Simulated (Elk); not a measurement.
**ZnS in Elk: the effect of functional**

The system is ZnS.

```
Zn S
1.0
     0.00000    2.70200    2.70200
     2.70200    0.00000    2.70200
     2.70200    2.70200    0.00000
Zn S
1 1
Direct
  0.75000 0.75000 0.75000
  0.00000 0.00000 0.00000
```

Alike in all runs:

* Program: Elk 11.2.3 (patched build)
* Task: band structure
* Potentials or basis: APW+lo
* rgkmax: 8
* k mesh: 9 × 9 × 9
* Occupations: fermi-dirac, width 0.05 eV
* Spin: no spin polarisation

Problem. One run gave: gap on the mesh 1.86 eV. Which functional did it use?
A. LDA
B. PBEsol
C. TB-mBJ

Solution. A.

```csv
functional,gap on the mesh (eV)
LDA,1.86
PBEsol,1.97
TB-mBJ,3.75
```

Caveats: some core charge leaks from the spheres; this is a model potential without an energy functional, so only levels have meaning (some runs).

Runs at the PBE level aren't shown here.

Wall times with 2 atoms in the input: LDA band structure, 38 s; PBEsol band structure, 41 s; TB-mBJ band structure, 3 min. They ran on 2 threads of Arm Neoverse V1. Each time covers all that its run computed. The hosts were shared with other jobs.
